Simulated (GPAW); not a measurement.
Runs of GPAW 26.7.0 on SrFeO3. Symmetry: Pm-3m, No. 221, cubic system. Conventional cell: a = 3.829 Å, b = 3.829 Å, c = 3.829 Å, α = 90.00°, β = 90.00°, γ = 90.00°. Sr (site symmetry m-3m) is surrounded by 12 O at 2.71 Å. Fe (site symmetry m-3m) is surrounded by 6 O at 1.91 Å. O (site symmetry 4/mmm) is surrounded by 2 Fe at 1.91 Å. The cell is a database's computed one.

```tsv
task	level	potentials or basis	U	cell	optimizer	fmax	max steps	convergence	target pressure	gap on the mesh (eV)	pressure (GPa)	moment (μB)
relaxation of cell and atoms	PBE	GPAW PAW data sets (gpaw-data 1.2.1), pw	-	relaxed	BFGS	0.02 eV/Å	60	density=1e-05 forces=0.0001	-	none	0.1	3.11
single point	PBEsol+U	PAW data sets generated in the run's folder for this functional, pw	Fe d U = 3 eV	as given	-	-	-	-	-	none	(b)	4.00
relaxation of cell and atoms	PBE	GPAW PAW data sets (gpaw-data 1.2.1), pw	-	relaxed to 5 GPa	BFGS	0.02 eV/Å	60	density=1e-05 forces=0.0001	5 GPa	none	5.1	3.09
single point	PBEsol+U	PAW data sets generated in the run's folder for this functional, pw	Fe d U = 5 eV	as given	-	-	-	-	-	none	5.7	4.14
single point	PBEsol	PAW data sets generated in the run's folder for this functional, pw	-	as given	-	-	-	-	-	none	(a)	3.10
single point	PBEsol+U	PAW data sets generated in the run's folder for this functional, pw	Fe d U = 4 eV	as given	-	-	-	-	-	none	4.0	4.03
single point	PBEsol+U	PAW data sets generated in the run's folder for this functional, pw	Fe d U = 6 eV	as given	-	-	-	-	-	none	7.2	(c)
relaxation of cell and atoms	PBE	GPAW PAW data sets (gpaw-data 1.2.1), pw	-	relaxed to 2 GPa	BFGS	0.02 eV/Å	60	density=1e-05 forces=0.0001	2 GPa	none	2.0	3.10
```

Alike in all rows: spin collinear, ferromagnetic start; k mesh 5 × 5 × 5; cutoff (eV) 800; smearing fermi-dirac 0.05 eV.

Q: Fill in the values left out.

A: (a) -4.7; (b) 2.5; (c) 4.25.

Caveats: a cell with one magnetic atom can't hold antiferromagnetic order, which such compounds often take; semilocal functionals often make such compounds metallic where correlation or magnetic order opens a gap, which also shifts bond lengths (some runs); each step starts from the last one's moments, so a moment once lost doesn't come back (some runs); the real-space grid changes only in steps as the cell moves (some runs).

A k mesh can miss the band edges, and the runs leave out spin-orbit coupling on Sr.

A gap of «none» marks a metal or a gap under the smearing width.

Wall time of the runs with 5 atoms in the input: PBEsol single point, 39 s; PBEsol+U single point (4 runs), 38 to 40 s each; PBE cell relaxation (3 runs), 83 to 96 s each. They ran on one thread of Arm Neoverse V2. The times give a sense of scale, and aren't a controlled comparison. The hosts were shared with other jobs.
